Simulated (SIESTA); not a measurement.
**TiAs under changes of volume**

One of the cells (17.663 Å³/atom); the others are scaled copies at fixed shape and fractional positions:

```
As Ti
1.0
     3.68019    0.00000    0.00000
    -1.84009    3.18714    0.00000
     0.00000    0.00000    6.02367
As Ti
2 2
Direct
  0.33333 0.66667 0.25000
  0.66667 0.33333 0.75000
  0.00000 0.00000 0.00000
  0.00000 0.00000 0.50000
```

The cell is a database's computed one.

- Program: SIESTA 5.4.2
- Functional: LDA
- Potentials or basis: PseudoDojo 0.4 standard (LDA files)
- Basis: DZP (energy shift 0.003 Ry; two zetas on semicore shells)
- Grid cutoff: 800 Ry
- Energy shift: 0.003 Ry
- k mesh: 8 × 8 × 5
- Occupations: fermi-dirac, width 0.05 eV
- Spin: no spin polarisation

```csv
volume (Å³/atom),energy over the lowest point (meV/atom),pressure (GPa)
16.603,3.10,2.9
16.957,0.00,0.0
17.310,3.15,-2.7
17.663,11.96,-5.1
18.017,25.73,-7.3
18.370,44.07,-9.2
18.723,?,?
```

**Question.** What does the run at 18.723 Å³/atom give?

**Answer.** Energy over the lowest point 66.40 meV/atom; pressure -10.9 GPa.

Worked out: A Birch-Murnaghan fit of order 3 (a polynomial in V^(-2/3)) to the other rows has its minimum at 16.95 Å³/atom with B0 = V·E''(V) = 136 GPa and B' = 4.2 at fixed shape and positions, which overstates the stiffness. It gives 66.41 meV/atom at 18.723 Å³/atom, against the run's 66.40, and -dE/dV = -11.0 GPa, against -10.9.

Energies are extrapolated to zero smearing.

Caveats: the basis of atomic orbitals isn't converged, which shifts pressures, moduli and gaps.

Time and hardware: 7 timed runs behind this (LDA single point; inputs of 4 atoms) took 4.8 to 6.2 min of wall time each (median 5.5 min), on one thread of Intel Xeon at 2.5 GHz (Skylake/Cascade Lake). Launch command of the longest: `siesta TiAs.fdf > TiAs.out 2>&1`. The hosts were shared with other jobs.
